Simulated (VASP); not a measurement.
Input of a VASP 6.6.1 run:

The input INCAR:

```
SYSTEM = HfSi
PREC = Accurate ; ENCUT = 520
EDIFF = 1E-6 ; ISMEAR = 0
SIGMA = 0.1 ; LREAL = .False.
LASPH = .True. ; NELM = 100
ALGO = Fast ; ISIF = 2
LWAVE = .False. ; LCHARG = .False.
GGA = PE ; NBANDS = 38
```

The input KPOINTS:

```
Automatic mesh
0
Gamma
  4 4 4
  0 0 0
```

Contents of POSCAR:

```
HfSi
1.0
    6.8623967200      0.0000000000      0.0000000000
    0.0000000000      3.7682256700      0.0000000000
    0.0000000000      0.0000000000      5.2234473200
Hf Si
4 4
Direct
    0.6751441400      0.2500000000      0.3743923900
    0.3248558600      0.7500000000      0.6256076100
    0.8248558600      0.7500000000      0.8743923900
    0.1751441400      0.2500000000      0.1256075900
    0.5431242600      0.2500000000      0.8608704800
    0.4568757700      0.7500000000      0.1391295300
    0.9568757400      0.7500000000      0.3608704800
    0.0431242300      0.2500000000      0.6391295200
```

Potentials or basis: VASP PAW PBE potentials, release 64 (Hf_pv, Si).

Launch:

```sh
$ cat potpaw_PBE.64/Hf_pv/POTCAR potpaw_PBE.64/Si/POTCAR > POTCAR
$ mpirun -np 1 vasp_std > vasp.out
```

(1) Estimate the pressure.

(2) What does it give for the band gap on the k mesh?

Answers

(1) 2.4 GPa.

(2) none (metal or under the smearing width).

Caveat: the k mesh is coarse (spacing up to 0.42 Å⁻¹), so the values aren't converged.

Time and hardware: the PBE single point behind this (8 atoms in its input) took 2.9 min (wall time) on one MPI rank of Intel Xeon Platinum 8488C (Sapphire Rapids). The host was shared, so the time is rough.
